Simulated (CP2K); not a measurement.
Runs of CP2K 2026.2 on AlGaN2. It takes space group P3m1 (No. 156, trigonal). Conventional cell: a = 3.145 Å, b = 3.145 Å, c = 5.097 Å, α = 90.00°, β = 90.00°, γ = 120.00°. Ga (site symmetry 3m) is surrounded by 4 N at 1.93 to 1.96 Å. Al (site symmetry 3m) is surrounded by 4 N at 1.89 to 1.90 Å. Around N (site symmetry 3m) lie 1 Al at 1.89 Å and 3 Ga at 1.93 Å. N (site symmetry 3m) is surrounded by 3 Al at 1.90 Å and 1 Ga at 1.96 Å. The cell comes from a database or a generator and needn't be the stable form of this composition.

```csv
level,potentials or basis,smearing,EPS_DEFAULT,points a segment of the path (NPOINTS),bands added on the path,gap on the mesh (eV),pressure (GPa)
r2SCAN,"POTENTIAL_UZH Ga GTH-SCAN-q13, Al GTH-SCAN-q3, N GTH-SCAN-q5; TZVP-MOLOPT-SCAN-GTH basis",fermi-dirac 0.1 eV,1.0E-9,10,2,3.30,-
SCAN,"POTENTIAL_UZH Ga GTH-SCAN-q13, Al GTH-SCAN-q3, N GTH-SCAN-q5; TZVP-MOLOPT-SCAN-GTH basis",fermi-dirac 0.0259 eV,1.0E-10,10,4,3.30,-0.6
TB-mBJ,"POTENTIAL_UZH Ga GTH-PBE-q13, Al GTH-PBE-q3, N GTH-PBE-q5; TZVP-MOLOPT-PBE-GTH basis",fermi-dirac 0.1 eV,1.0E-9,6,4,2.86,-
TASK,"POTENTIAL_UZH Ga GTH-SCAN-q13, Al GTH-SCAN-q3, N GTH-SCAN-q5; TZVP-MOLOPT-SCAN-GTH basis",fermi-dirac 0.05 eV,1.0E-9,6,2,(a),0.1
```

Alike in all rows: task band structure; no spin polarisation; cell as given; k mesh 10 × 10 × 5.

Fill in the values left out.

(a) 3.70.

Caveats: the basis of atomic orbitals isn't converged, which shifts pressures, moduli and gaps; the potentials were made for another functional, which shifts forces and pressure (some runs); this is a model potential without an energy functional, so only levels have meaning (some runs).

A k mesh can miss the band edges, and the runs leave out spin-orbit coupling on Ga.

Wall-clock times with 4 atoms in the input: r2SCAN band structure, 1.8 min; TASK band structure, 2 min; SCAN band structure, 2.9 min; TB-mBJ band structure, 3.1 min. They ran on 3 MPI ranks of Arm Neoverse V2. Launch command: `OMP_NUM_THREADS=1 mpirun -n 3 cp2k.psmp -i algan2_bands.inp -o algan2_bands.out`. This isn't a like-for-like benchmark. The hosts were shared with other jobs.
